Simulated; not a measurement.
## YOF: how the free axis answers a strain

YOF, P4/nmm, a = 3.811 Å, c = 5.421 Å. The structure is a Materials Project entry; whether it is the stable form wasn't checked. The program: PBEsol, PAW, 420 eV, Γ-centred 6×6×4 mesh on 6 atoms, Gaussian smearing 0.02 eV; no spin polarisation. Series: biaxial strain in the a-b plane, c and atoms relaxed; x is the strain in per cent. y is the change of c in per cent of 5.421 Å.

```tsv
x (%)	y (%)
-3.0	1.68
-2.0	1.09
-1.0	?
0.0	0.00
1.0	-0.50
2.0	-0.96
3.0	-1.41
```

Fit y = c1 x + c2 x² to the other rows, say what c1 measures, and predict the missing y.

Least squares on the rows shown. y = −0.5143 x + 0.01520 x². With no stress along c, c1 = −2C13/C33 = -0.514. At x = -1.0 the fit asked for gives 0.53 %. The run gave 0.53 %, the same to the digits shown.

Timing: 14 of the runs behind this (inputs of 6 atoms) took 5.8 to 28 s of wall time each (median 18 s), on one thread of Intel Xeon at 2.7 GHz. The hosts were shared with other jobs. The program was a development build.
